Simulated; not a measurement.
KScO₂: how the energy converges with the cutoff

KScO₂, R-3m, a = 3.221 Å, c = 18.323 Å. The structure is a Materials Project entry; whether it is the stable form wasn't checked. The program: PBEsol, PAW, cutoff varied, Γ-centred 9×9×9 mesh on 4 atoms, Gaussian smearing 0.02 eV; no spin polarisation. Single points at one geometry, the cutoff alone changed; ΔE is the energy at zero smearing over the run at 500 eV. The runs up to 350 eV lie under the cutoff recommended for these PAW datasets.

```
cutoff (eV)  ΔE (meV/atom)
        250        1047.29
        300         246.73
        350              ?
        420           2.91
```

Question: Assume ΔE falls exponentially with the cutoff, fit y = ln ΔE against x, the cutoff in eV, to the other rows, and predict the missing value.

Answer: y = 6.954, 5.508, 1.068. Means x = 323.3, y = 4.5100; Σ(Δx)² = 15267, ΣΔxΔy = -535.2; the slope is their ratio. y = 15.85 − 0.03506 x, a factor of ten per 66 eV. At 350 eV this gives ΔE = 35.84 meV/atom. The run gave 48.49, a ratio of 0.74. Between neighbouring rows the decay runs from a factor of ten per 57 eV to one per 80 eV, so one exponential is only a rough guide. The reference at 500 eV isn't the complete basis: by the fit it lies 0.19 meV/atom above it, and every ΔE is lowered by that much, or by more if the decay slows beyond the rows, as it often does.

Cost: 5 of the runs behind this (PBEsol single point; inputs of 4 atoms) took 1.8 to 4 s of wall time each (median 2.2 s), on 2 threads (processor not recorded). The program was a development build.
